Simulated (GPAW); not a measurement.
## CdS: equation of state with r2SCAN

Crystal: CdS.

```
CELL_PARAMETERS angstrom
3.89368 0.00000 0.00000
1.94684 3.37202 0.00000
1.94684 1.12401 3.17917
ATOMIC_POSITIONS crystal
Cd 0.00000 0.00000 0.00000
S 0.50000 0.50000 0.50000
```

Measurements of this composition are mostly on another form, of space group No. 186.

- Program: GPAW 26.7.0
- Task: equation of state
- Functional: r2SCAN
- Potentials or basis: GPAW PAW data sets (gpaw-data 1.2.1), newer versions
- Basis: fd
- Grid spacing: 0.14 Å
- k mesh: 4 × 4 × 4
- Occupations: fermi-dirac, width 0.05 eV
- Spin: no spin polarisation

```
Equilibrium volume : 20.36 Å³/atom (rough: see the caveat)
Bulk modulus       : 83 GPa (rough)
```

Energy against volume, from the lowest point:
```
volume (Å³/atom)  energy (meV/atom)
          19.618               7.38
          20.036               1.22
          20.453               0.00
          20.871               3.08
          21.288               9.90
          21.705              20.02
          22.123              33.16
```

Run time: 5.6 min on 1 thread of Arm Neoverse V2 (shared host), peak memory 1.6 GiB.

Caveat: the k mesh is coarse (spacing up to 0.49 Å⁻¹), so the values aren't converged; this data set isn't filtered on real-space grids, so forces and energies are noisy; the PAW data sets were made with another functional, which shifts forces and pressure a little.
